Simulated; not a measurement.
## Structures of SiP$_{2}$: which is lowest?

Plane-wave DFT with scalar-relativistic PAW potentials, cutoff 420 eV, Γ-centred meshes chosen by cell and gap, Gaussian smearing with energies taken to zero width. Every cell was relaxed (cell and atoms) in a run of its own, within the symmetry of its start. Functional: PBE.

Relaxed structures (starts from databases or built by putting these elements on another compound's sites):
A. P6_3/mmc, 6 atoms in the computed cell, a = 3.327 Å, c = 9.642 Å; sites (symmetry × multiplicity) Si -6m2 × 2, P 3m. × 4; start: built
B. Pa-3, 12 atoms in the computed cell, a = 5.743 Å; sites (symmetry × multiplicity) Si .-3. × 4, P .3. × 8; start: database

Question: Rank them by energy. Could pressure change the order?

Answer:
```csv
structure,group,E − E(lowest) (meV/atom),V (Å³/atom),gap on mesh (eV)
B,Pa-3,0.0,15.79,0.00
A,P6_3/mmc,427,15.41,0.00
```

B is lowest, 427 meV/atom under A. The two lowest differ in volume by under 3 %, too little for a first-order estimate of what pressure does to that pair (other pairs aren't weighed here); with rigid cells even 3 % in favour of the higher one would need about 144 GPa. Other structures may lie lower than all of these, and vibrations aren't counted.

Time and hardware: of two timed runs behind this (PBE cell relaxation; inputs of 6 to 12 atoms), the shorter took 85 s of wall time and the longer 2.2 min, on one thread of Intel Xeon Platinum 8259CL (Skylake/Cascade Lake). The hosts were shared, and the program was a development build.
